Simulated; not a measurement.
What does this script print? It uses an electronic-structure code, Python API.

`plan.py`
```python
import logging
import sys

import dft

logging.basicConfig(stream=sys.stdout, format='%(levelname)s:%(name)s:%(message)s')
logger = logging.getLogger('calc')
logger.setLevel(logging.INFO)

MESH = (5, 5, 3)
XC = 'r2scan'
SMEARING = 'Marzari-Vanderbilt'
SMEARING_WIDTH = 0.1


def main() -> None:
    lattice = dft.Lattice.of(
        (4.43, 0.0, 0.0),
        (0.0, 4.43, 0.0),
        (0.0, 0.0, 8.893),
    )
    sites = [
        ('Ba', (0.5, 0.0, 0.8048), 0.0),
        ('Ba', (0.0, 0.5, 0.1952), 0.0),
        ('Ni', (0.5, 0.0, 0.4135), 1.5),
        ('Ni', (0.0, 0.5, 0.5865), -1.5),
        ('S', (0.0, 0.0, 0.5), 0.0),
        ('S', (0.5, 0.5, 0.5), 0.0),
        ('S', (0.5, 0.0, 0.1528), 0.0),
        ('S', (0.0, 0.5, 0.8472), 0.0),
    ]
    crystal = dft.Crystal(lattice=lattice)
    for symbol, position, moment in sites:
        crystal = crystal.atom(symbol, position, moment=moment or None)

    base = (
        crystal.calculation()
        .kpoints(*MESH)
        .hubbard('Ni', 'd', u_eff=3.0)
        .functional(XC)
        .occupations(SMEARING, width=SMEARING_WIDTH)
        .spin(dft.SpinTreatment.COLLINEAR)
    )
    session = base.session()
    print('features:', ', '.join(session.active_features))
    print('SCF threshold (eV):', session.dr2_threshold)
    planned = session.plan(dry_run=True)
    told = planned.describe()
    for name in ('ecut_ev', 'ecutrho_ev', 'n_bands', 'nominal_top_band', 'n_pw_range', 'fft_dense', 'fft_smooth', 'n_sym_ops', 'cell_volume_ang3'):
        logger.info(f'{name:18s} {told[name]}')
    for notice in planned.prep()['deck_notices']:
        print('resolved:', notice['kind'])


if __name__ == '__main__':
    main()
```

```console
$ python plan.py
DeckWarning: basis.ecutwfc = 500 eV, auto-derived from the records' recommended cutoffs: set by Ba (their level for a meta-GGA)
features: FinerXcGrid, AnyPaw, Paw, Mgga, R2scan, Hubbard, HubbardAllElectronProjectors, FractionalOccupations, ColdSmearing, CollinearSpin
SCF threshold (eV): 1e-07
INFO:calc:ecut_ev            500.0
INFO:calc:ecutrho_ev         2000.0
INFO:calc:n_bands            50
INFO:calc:nominal_top_band   40
INFO:calc:n_pw_range         [4412, 4453]
INFO:calc:fft_dense          [36, 36, 72]
INFO:calc:fft_smooth         [36, 36, 72]
INFO:calc:n_sym_ops          8
INFO:calc:cell_volume_ang3   174.5242357
resolved: cutoff_auto_derived
resolved: cutoff_auto_derived
resolved: projection_atom
resolved: projection_atom
resolved: projection_atom
resolved: n_bands_auto_derived
resolved: mixing_algorithm_auto_resolved
resolved: check_enabled
```
(Warnings from the package without file and line.)

Run time: the run behind this (8 atoms in its input) took 0.6 s (wall time) on one thread of AMD EPYC 9R45 (Zen 5). The host was shared with other jobs. The program was a development build.
